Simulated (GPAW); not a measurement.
# AlN (P6_3mc) in GPAW: a series of runs, part 2 of 2

GPAW 26.7.0. The steps go on from the part before.

### 3 Electron localisation function, LDA

run.py reads:

```python
from ase import Atoms
from ase.dft.bandgap import bandgap
from ase.io import write
from ase.units import Bohr, GPa
from gpaw import GPAW, PW
from gpaw.elf import elf_from_dft_calculation

atoms = Atoms(['Al', 'Al', 'N', 'N'],
              cell=[[3.113, 0.0, 0.0],
                    [-1.5565, 2.695937082, 0.0],
                    [0.0, 0.0, 4.981]],
              scaled_positions=[[0.6666666667, 0.3333333333, 0.5],
                                [0.3333333333, 0.6666666667, 0.0],
                                [0.6666666667, 0.3333333333, 0.88],
                                [0.3333333333, 0.6666666667, 0.38]],
              pbc=True)

calc = GPAW(mode=PW(800),
            xc='LDA',
            kpts={'size': (10, 10, 6), 'gamma': True},
            occupations={'name': 'fermi-dirac', 'width': 0.05},
            nbands=18,
            convergence={'density': 1e-05, 'energy': 1e-05},
            maxiter=150,
            txt='gpaw.txt')
atoms.calc = calc
energy = atoms.get_potential_energy()
forces = atoms.get_forces()
stress = atoms.get_stress()
calc.write('gs.gpw')
write('result.traj', atoms)
print(f'Energy: {energy:.6f} eV')
print('Forces (eV/A):')
print(forces.round(4))
print('Stress (GPa):', (stress / GPa).round(3))
print('Fermi level:', round(calc.get_fermi_level(), 4), 'eV')
print(f'Gap: {bandgap(calc)[0]:.4f} eV, direct: {bandgap(calc, direct=True)[0]:.4f} eV')

# fields on the real-space grid
write('density.cube', atoms, data=calc.get_pseudo_density() * Bohr**3)
write('potential.cube', atoms, data=calc.get_electrostatic_potential())
write('elf.cube', atoms, data=elf_from_dft_calculation(calc).data)
```

Potentials or basis: the program's PAW data sets (release 1.2.1) made for this functional, pw.

Run with:

```sh
> OMP_NUM_THREADS=1 python run.py
```

gpaw.txt:

```text
__  _  _
 | _ |_)|_||  |
 |__||  | ||/\| - 26.7.0

Input parameters:
  mode=PW(ecut=800.0),
  convergence={'density': 1e-05, 'energy': 1e-05},
  kpts=MonkhorstPack(size=(10, 10, 6), gamma=True),
  maxiter=150,
  nbands=18,
  occupations=Occupations(name='fermi-dirac', width=0.05),
  xc=XC(name='LDA')

Diagonalizing LCAO Hamiltonian
Converting LCAO to pw mode

           N

           Al
        N

        Al

Atoms  # Å, Bohr magnetons
|   | symbol |         x |        y |        z |    initial magnetic moments |
|---|--------|-----------|----------|----------|-----------------------------|
| 0 |     Al |  1.556500 | 0.898646 | 2.490500 | ( 0.0000,  0.0000,  0.0000) |
| 1 |     Al | -0.000000 | 1.797291 | 0.000000 | ( 0.0000,  0.0000,  0.0000) |
| 2 |      N |  1.556500 | 0.898646 | 4.383280 | ( 0.0000,  0.0000,  0.0000) |
| 3 |      N | -0.000000 | 1.797291 | 1.892780 | ( 0.0000,  0.0000,  0.0000) |

Unit cell  # Å
| periodic |         x |        y |        z |  lengths |     angles |
[... 163 lines left out ...]
Energy contributions:
  Kinetic:          34.760305
  Coulomb:         -30.262470
  Zero:              0.156897
  External:          0.000000
  Xc:              -37.515300
  Entropy:          -0.000000
  Spinorbit:         0.000000
  ----------------------------
  Free energy:     -32.860569
  Extrapolated:    -32.860569

dipole moment: (-0.000001, -0.000001, -6.870926)  # |e|*Ang

Fermi level: 6.782
Eigenvalues  # (at kpt = [0.000, 0.000, 0.000])
| band index |      eig [eV] | occ [0-2] |
|------------|---------------|-----------|
|          0 |        -9.165 |     2.000 |
|          1 |        -6.941 |     2.000 |
|          2 |        -0.189 |     2.000 |
|          3 |         5.003 |     2.000 |
|          4 |         5.003 |     2.000 |
|          5 |         5.662 |     2.000 |
[... 8 lines left out ...]
|         14 |        18.812 |     0.000 |
|         15 |        18.812 |     0.000 |
|        ... |               |           |
|         17 |        20.535 |     0.000 |

Gap: 4.278 eV
Transition (v -> c):
  (s=0, k=0, n=7, [0.00, 0.00, 0.00]) -> (s=0, k=0, n=8, [0.00, 0.00, 0.00])
No difference between direct/indirect transitions

Forces  # eV/Ang
|        x |       y |        z |
|----------|---------|----------|
|  0.00000 | 0.00000 | -0.11970 |  # Al   0
| -0.00000 | 0.00000 | -0.11968 |  # Al   1
| -0.00000 | 0.00000 |  0.11973 |  # N    2
|  0.00000 | 0.00000 |  0.11968 |  # N    3

Stress tensor  # eV/Ang^3
|        x |         y |         z |
|----------|-----------|-----------|
| 0.028076 | -0.000000 |  0.000000 |
| 0.000000 |  0.028076 | -0.000000 |
| 0.000000 | -0.000000 |  0.017430 |

# Writing to gs.gpw (mode='')
```

Results:

```yaml
Free_energy: -32.8606 eV
Pressure: -3.9 GPa
Largest_force: 0.120 eV/Å
Band_gap_on_the_k_mesh: 4.28 eV, direct
```

Forces on the atoms (eV/Å):
```
Al   0.000  0.000 -0.120
Al   0.000  0.000 -0.120
N    0.000  0.000  0.120
N    0.000  0.000  0.120
```

Stress tensor (GPa, compression positive):
```
-4.50  0.00  0.00
 0.00 -4.50  0.00
 0.00  0.00 -2.79
```

### 4 Single point, HSE06

run.py reads:

```python
from ase import Atoms
from ase.dft.bandgap import bandgap
from ase.io import write
from ase.parallel import parprint
from gpaw import GPAW, PW

atoms = Atoms(['Al', 'Al', 'N', 'N'],
              cell=[[3.113, 0.0, 0.0],
                    [-1.5565, 2.695937082, 0.0],
                    [0.0, 0.0, 4.981]],
              scaled_positions=[[0.6666666667, 0.3333333333, 0.5],
                                [0.3333333333, 0.6666666667, 0.0],
                                [0.6666666667, 0.3333333333, 0.88],
                                [0.3333333333, 0.6666666667, 0.38]],
              pbc=True)

calc = GPAW(mode=PW(600),
            xc='HSE06',
            kpts={'size': (6, 6, 4), 'gamma': True},
            occupations={'name': 'fermi-dirac', 'width': 0.05},
            nbands=15,
            convergence={'density': 1e-05, 'energy': 1e-05},
            maxiter=60,
            txt='gpaw.txt')
atoms.calc = calc
energy = atoms.get_potential_energy()
forces = atoms.get_forces()
calc.write('gs.gpw')
write('result.traj', atoms)
parprint(f'Energy: {energy:.6f} eV')
parprint('Forces (eV/A):')
parprint(forces.round(4))
parprint('Fermi level:', round(calc.get_fermi_level(), 4), 'eV')
parprint(f'Gap: {bandgap(calc)[0]:.4f} eV, direct: {bandgap(calc, direct=True)[0]:.4f} eV')
```

Potentials or basis: GPAW PAW data sets (gpaw-data 1.2.1), pw.

Run with:

```sh
> OMP_NUM_THREADS=1 mpirun -n 4 gpaw python run.py
```

Hardware: 4 MPI ranks of AMD EPYC 9R45 (Zen 5), shared host.

Results (log left out):

* Free energy: -41.8533 eV
* Largest force: 0.131 eV/Å
* Band gap on the k mesh: 5.61 eV, direct

Forces in eV/Å, atoms in the order of the input:
```
Al   0.000  0.000 -0.130
Al   0.000  0.000 -0.130
N    0.000  0.000  0.131
N    0.000  0.000  0.131
```

Levels at points of the mesh, in eV from the valence-band top:
```csv
k point,band 6,band 7,band 8,band 9,band 10,band 11
"(0.00, 0.00, 0.00)",-0.20,-0.20,0.00,5.61,8.15,12.50
"(0.00, 0.00, 0.50)",-0.57,-0.57,-0.57,7.97,7.97,12.06
"(0.50, 0.50, 0.00)",-2.26,-1.87,-0.73,7.20,7.21,9.76
"(0.50, 0.50, 0.50)",-1.57,-1.47,-1.47,6.70,6.70,10.83
```

Caveat: exact exchange converges slowly with the k mesh, and this mesh is small; the PAW data sets were made with another functional, which shifts forces and pressure a little.

### 5 Relaxation of cell and atoms, LDA

run.py reads:

```python
from ase.filters import FrechetCellFilter
from ase.io import read, write
from ase.optimize import BFGS
from gpaw import GPAW, PW

atoms = read('AlN.xyz')

calc = GPAW(mode=PW(800),
            xc='LDA',
            kpts={'size': (7, 7, 5), 'gamma': True},
            occupations={'name': 'fermi-dirac', 'width': 0.05},
            nbands=18,
            convergence={'density': 1e-05, 'forces': 0.0001},
            maxiter=150,
            txt='gpaw.txt')
atoms.calc = calc
opt = BFGS(FrechetCellFilter(atoms), trajectory='relax.traj', logfile='-')
done = opt.run(fmax=0.02, steps=60)
calc.write('gs.gpw')
write('result.traj', atoms)
print('Converged:', done)
print('Cell:', atoms.cell.cellpar().round(4))
print('Volume:', round(atoms.get_volume(), 4))
print(atoms.get_scaled_positions().round(5))
```

AlN.xyz reads:

```xyz
4
Lattice="3.1130000000 0.0000000000 0.0000000000 -1.5565000000 2.6959370820 0.0000000000 0.0000000000 0.0000000000 4.9810000000" Properties=species:S:1:pos:R:3 pbc="T T T"
Al     1.5565000002      0.8986456939      2.4905000000
Al    -0.0000000002      1.7972913881      0.0000000000
N      1.5565000002      0.8986456939      4.3832800000
N     -0.0000000002      1.7972913881      1.8927800000
```

Potentials or basis: the program's PAW data sets (release 1.2.1) made for this functional, pw.

Run with:

```sh
> OMP_NUM_THREADS=1 python run.py
```

Results (log left out):

```yaml
Free_energy: -32.8676 eV
Relaxed_volume: 10.25 Å³/atom
Relaxed_cell: a = 3.092 Å, b = 3.092 Å, c = 4.952 Å, α = 90.00°, β = 90.00°, γ = 120.00°
Space_group_after_relaxing_to_0.05_Å: P6_3mc (No. 186)
Energy_gained_by_relaxing: 1.8 meV/atom
Ionic_steps: 5
Pressure_after_relaxing: 0.0 GPa
Band_gap_on_the_k_mesh: 4.43 eV, direct
```

Stress tensor (GPa, compression positive):
```
 0.08  0.00  0.00
 0.00  0.08  0.00
 0.00  0.00 -0.09
```

Step by step:
| step | energy change (eV) | largest force (eV/Å) | pressure (GPa) | volume (Å³) |
| --- | --- | --- | --- | --- |
| 1 | 0.0000 | 0.1200 | -3.93 | 41.80 |
| 2 | -0.0028 | 0.0718 | -3.40 | 41.69 |
| 3 | -0.0070 | 0.0826 | -0.85 | 41.17 |
| 4 | -0.0073 | 0.0632 | -0.50 | 41.11 |
| 5 | -0.0073 | 0.0008 | 0.03 | 41.01 |

Final structure:
```
Al N
1.0
     3.09206    0.00000    0.00000
    -1.54603    2.67780    0.00000
     0.00000    0.00000    4.95236
Al N
2 2
Direct
  0.66667 0.33333 0.49911
  0.33333 0.66667 0.99911
  0.66667 0.33333 0.88089
  0.33333 0.66667 0.38089
```

Levels at points of the mesh, in eV from the valence-band top:
| k point | band 5 | band 6 | band 7 | band 8 | band 9 | band 10 | band 11 | band 12 |
| --- | --- | --- | --- | --- | --- | --- | --- | --- |
| (0.00, 0.00, 0.00) | -0.88 | -0.22 | -0.22 | 0.00 | 4.43 | 6.73 | 10.65 | 11.10 |

Caveat: the real-space grid changes only in steps as the cell moves. LDA usually gives volumes a few per cent too small.

### 6 Summary

| task | level | potentials or basis | cell | k mesh | cutoff (eV) | smearing | maxiter | ranks | optimizer | fmax | max steps | gap on the mesh (eV) | pressure (GPa) | largest force (eV/Å) |
| --- | --- | --- | --- | --- | --- | --- | --- | --- | --- | --- | --- | --- | --- | --- |
| single point | PBEsol | PAW data sets generated in the run's folder for this functional, pw | as given | 10 × 10 × 6 | 800 | gaussian 0.1 eV | 150 | - | - | - | - | 4.16 | 1.1 | 0.13 |
| electron localisation function | LDA | the program's PAW data sets (release 1.2.1) made for this functional, pw | as given | 10 × 10 × 6 | 800 | fermi-dirac 0.05 eV | 150 | - | - | - | - | 4.28 | -3.9 | 0.12 |
| single point | HSE06 | GPAW PAW data sets (gpaw-data 1.2.1), pw | as given | 6 × 6 × 4 | 600 | fermi-dirac 0.05 eV | 60 | 4 | - | - | - | 5.61 | - | 0.13 |
| relaxation of cell and atoms | LDA | the program's PAW data sets (release 1.2.1) made for this functional, pw | relaxed | 7 × 7 × 5 | 800 | fermi-dirac 0.05 eV | 150 | - | BFGS | 0.02 eV/Å | 60 | 4.43 | 0.0 | - |

Alike in all rows: no spin polarisation.

Caveats: exact exchange converges slowly with the k mesh, and this mesh is small (some runs); the PAW data sets were made with another functional, which shifts forces and pressure a little (some runs); the real-space grid changes only in steps as the cell moves (some runs).

Total energies depend on the potentials used, so only differences within one code and one set of settings carry meaning.

### 7 How close it comes

Step 2. A measured gap of AlN is 6.034 eV (an exciton energy, a little under the gap; 10 K; quoted in “Self-assembly of well-separated AlN nanowires directly on sputtered metallic TiN films”, 2019, arxiv:1910.07391); the calculated 4.16 eV misses it by -1.88 eV. 2 values of this kind are on record (6.034 to 6.0343 eV); this one was drawn at random. The value is that of PBEsol on a finite k mesh, which can miss the band edges, without temperature or zero-point motion. Semilocal functionals fall short of measured gaps as a rule.

Step 3. A measured gap of AlN is 6.034 eV (an exciton energy, a little under the gap; 10 K; quoted in “Self-assembly of well-separated AlN nanowires directly on sputtered metallic TiN films”, 2019, arxiv:1910.07391); the calculated 4.28 eV misses it by -1.76 eV. 2 values of this kind are on record (6.034 to 6.0343 eV); this one was drawn at random. The value is that of LDA on a finite k mesh, which can miss the band edges, without temperature or zero-point motion. Semilocal functionals fall short of measured gaps as a rule.

Step 4. A measured gap of AlN is 6.034 eV (an exciton energy, a little under the gap; 10 K; quoted in “Self-assembly of well-separated AlN nanowires directly on sputtered metallic TiN films”, 2019, arxiv:1910.07391); the calculated 5.61 eV misses it by -0.43 eV. 2 values of this kind are on record (6.034 to 6.0343 eV); this one was drawn at random. The value is that of HSE06, without temperature or zero-point motion.
